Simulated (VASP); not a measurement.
Runs of VASP 6.6.1 on Cu2O (Cuprite). The structure is cubic, space group Pn-3m (No. 224). Conventional cell: a = 4.260 Å, b = 4.260 Å, c = 4.260 Å, α = 90.00°, β = 90.00°, γ = 90.00°. Cu (site symmetry -3m) has 2 O at 1.84 Å as nearest neighbours. Around O (site symmetry -43m) lie 4 Cu at 1.84 Å. 

```tsv
task	level	cell	cutoff (eV)	gap on the mesh (eV)	pressure (GPa)	relaxed volume (Å³/atom)
relaxation of cell and atoms	PBEsol+rVV10	relaxed	600	0.56	0.0	12.56
relaxation of cell and atoms	PBEsol+D4	relaxed	600	0.59	0.0	12.41
relaxation of cell and atoms	RPBE+D3	relaxed	600	0.44	0.1	13.56
relaxation of cell and atoms	revPBE+D3	relaxed	600	0.48	0.0	13.27
relaxation of cell and atoms	RPBE+D4	relaxed	600	0.54	0.0	12.92
band structure	SCAN	as given	520	0.79	-1.5	-
relaxation of cell and atoms	revPBE+D3(BJ)	relaxed	600	0.55	0.0	(a)
band structure	TPSS	as given	520	0.56	(b)	-
```

Alike in all rows: potentials or basis VASP PAW PBE potentials, release 64 (Cu, O); no spin polarisation; k mesh 6 × 6 × 6; smearing fermi-dirac 0.05 eV.

**Question.** Fill in the values left out.

**Answer.** (a) 12.82; (b) 1.8.

Caveats: the PAW data sets were made with another functional, which shifts forces and pressure a little.

A k mesh can miss the band edges.

Runs at the PBE level aren't shown here.

Run times: 8 timed runs behind this (inputs of 6 atoms) took 86 s to 5.2 min of wall time each (median 2.5 min), on one MPI rank of Intel Xeon Platinum 8375C (Ice Lake) or Intel Xeon Platinum 8488C (Sapphire Rapids). For example: revPBE+D3(BJ) cell relaxation, 86 s; TPSS band structure, 5.2 min. Each time covers all that its run computed. The hosts were shared with other jobs, which can slow a run.
